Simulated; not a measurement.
TaMoW:

```
W Ta Mo
1.0
     0.00000    2.28605    6.74685
     1.60195    0.00000    6.74685
     1.60195    2.28605    0.00000
W Ta Mo
1 1 1
Direct
  0.33609 0.33609 0.66391
  0.66631 0.66631 0.33369
  0.99760 0.99760 0.00240
```

The cell comes from a database or a generator and needn't be the stable form of this composition.

```yaml
Program: an electronic-structure code
Task: single point
Functional: PBEsol
Potentials_or_basis: all-electron LAPW, scalar-relativistic
Cutoff: 279 eV (chosen from the basis error)
Basis_error_allowed: 0.001 eV/atom
k_mesh: 10 × 10 × 10
Occupations: fermi-dirac, width 0.05 eV
Spin: no spin polarisation
```

On this cell: pressure -6.0 GPa; largest force 0.030 eV/Å; band gap on the k mesh none (metal or under the smearing width).

The same run follows on a disturbed copy (atoms moved at random, drawn with an rms of 0.05 Å):

```xyz
3
Lattice="0.0000 2.2861 6.7469 1.6019 0.0000 6.7469 1.6019 2.2861 0.0000" Properties=species:S:1:pos:R:3 pbc="T T T"
W     1.5771    2.2920    4.5314
Ta    1.5763    2.2726    8.9962
Mo    1.6208    2.2397   13.4424
```

**Question.** What does the disturbed cell give?

**Answer.** The energy (extrapolated to zero smearing) moves by +5.7 meV/atom; pressure -5.7 GPa; largest force 0.507 eV/Å; band gap on the k mesh none (metal or under the smearing width).

Forces on the atoms (eV/Å):
```
W    0.139 -0.293 -0.105
Ta   0.122 -0.035 -0.181
Mo  -0.261  0.328  0.286
```

Stress tensor (GPa, compression positive):
```
-6.18  0.04 -0.18
 0.04 -5.64  0.32
-0.18  0.32 -5.26
```

The runs don't all hold the same shells in valence.

Cost: of two timed runs behind this (PBEsol single point; inputs of 3 atoms), the shorter took 3.1 min of wall time and the longer 10 min, on 2 threads of Arm Neoverse V2. Launch command: `dft run input.yaml --threads 2 --pin off --max-ram 8192MiB --backend cpu --events-out ev --progress --plain --runs-dir out`. The hosts were shared, and the program was a development build.
